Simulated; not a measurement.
**Calculated gradients around a point defect for Cu2O with potassium replacing Cu**

Defect: potassium replacing Cu, neutral cell, 48 atoms; a supercell of Cu2O (cuprite type, Pn-3m) built from an entry of the Crystallography Open Database (COD), with the ions relaxed around the defect (PBE).

Space group R-3m:H (No. 166); a = 12.0491, c = 14.7571 Å, γ = 120.00°.

| site | Wyckoff | site symmetry | x | y | z |
| --- | --- | --- | --- | --- | --- |
| K | 3a | -3m | 0.0000 | 0.0000 | 0.0000 |
| Cu2 | 9d | .2/m | 0.8333 | 0.6667 | 0.1667 |
| Cu4 | 9e | .2/m | 0.6667 | 0.8333 | 0.3333 |
| Cu8 | 3b | -3m | 0.0000 | 0.0000 | 0.5000 |
| Cu9 | 18h | .m | 0.8328 | 0.9164 | 0.1882 |
| Cu10 | 18f | .2 | 0.6667 | 0.5978 | 0.3333 |
| Cu13 | 18h | .m | 0.1691 | 0.0845 | 0.3374 |
| Cu14 | 18g | .2 | 0.0000 | 0.7508 | 0.5000 |
| O33 | 6c | 3m | 0.0000 | 0.0000 | 0.8405 |
| O34 | 18h | .m | 0.8344 | 0.6687 | 0.0411 |
| O36 | 18h | .m | 0.6611 | 0.8305 | 0.2091 |
| O40 | 6c | 3m | 0.0000 | 0.0000 | 0.3766 |

One atom of each set is listed; the run and its k-mesh use a cell of 48 atoms with edges of 8.52, 8.52, 8.52 Å.

Computed with an electronic-structure code: DFT, PBE, plane waves and PAW, scalar-relativistic, 420 eV cutoff, Γ-centred 2×2×2 k-points, Fermi–Dirac smearing 0.01 eV.

Conventions: |V_zz| ≥ |V_yy| ≥ |V_xx|, η = (V_xx − V_yy)/V_zz, C_Q = eQV_zz/h.

Moments used: Q(39K) = 60.30 mb; Q(17O) = -25.58 mb; Q(63Cu) = -220.0 mb.

The last gradient column comes from a run on the pure host: its own cell of 6 atoms at the same lattice, PBE, 8×8×8 k-points, ions relaxed with PBE. Small differences can come from the two k-meshes. Its pressure is 3 GPa.

**Question.** List the sites by distance from the defect with their parameters.

**Answer.** The run is not spin-polarised.

| site | atoms alike | distance (Å) | to the next image (Å) | V_zz (10²¹ V/m²) | η | C_Q (MHz) | V_zz (η) in the pure host |
| --- | --- | --- | --- | --- | --- | --- | --- |
| K | 1 | 0.00 | 8.52 | -9.12 | 0.00 | -13.3 | Cu -5.30 (0.00) |
| O33 | 2 | 2.35 | 7.41 | -7.71 | 0.00 | 4.77 | 0.00 |
| Cu10 | 6 | 3.19 | 6.66 | -5.42 | 0.03 | 28.8 | -5.30 (0.00) |
| Cu9 | 6 | 3.28 | 6.62 | -6.53 | 0.14 | 34.7 | -5.30 (0.00) |
| O34 | 6 | 3.51 | 5.55 | -1.73 | 0.50 | 1.07 | 0.00 |
| Cu2 | 3 | 4.26 | 4.26 | -5.46 | 0.25 | 29.1 | -5.30 (0.00) |
| O36 | 6 | 4.69 | 6.30 | -1.24 | 0.54 | 0.768 | 0.00 |
| Cu13 | 6 | 5.19 | 5.28 | -5.46 | 0.30 | 29.0 | -5.30 (0.00) |
| Cu14 | 6 | 5.22 | 5.22 | -6.04 | 0.04 | 32.1 | -5.30 (0.00) |
| O40 | 2 | 5.56 | 6.99 | -1.00 | 0.00 | 0.619 | 0.00 |
| Cu4 | 3 | 6.02 | 6.02 | -5.49 | 0.20 | 29.2 | -5.30 (0.00) |
| Cu8 | 1 | 7.38 | 7.38 | -6.10 | 0.00 | 32.4 | -5.30 (0.00) |

Against the pure host, among the host's own atoms, the gradient tensor moves most on O33 at 2.35 Å, by 7.71 along its most changed direction (V_zz from 0.00 to -7.71); on Cu8, the farthest listed (7.38 Å), it moves by 0.80.

Away from the defect V_zz changes steadily on O from -7.71 at 2.35 Å to -1.00 at 5.56 Å.

The impurity has 2 O at 2.35 Å, angle 180°.

The defect repeats with the cell of 48 atoms, so it feels its images. Cu2, Cu13, Cu14, Cu4 and Cu8 lie about as near to a second image as to the first, so V_zz and η there (zeros too) aren't those beside a lone defect. The relaxation keeps the site symmetry -3m of the start, so the impurity can't leave its site, and an angle of 180° at it is imposed, not found; a start off the site could end lower. Semilocal functionals underestimate gradients at Cu(I) with two or three neighbours, in Cu₂O by a fifth to nearly a half. The cell keeps the host's lattice, and with the defect in it the PBE pressure is 7 GPa.

The relaxation (5 steps) took 3.2 min of wall time (12 min of CPU time) and 5.1 GiB at its peak, on 4 threads of Arm Neoverse V1 (aarch64; 8 cores open to the job, memory cap 8.0 GiB, no GPU), a shared host with a load of 1.0 a core.
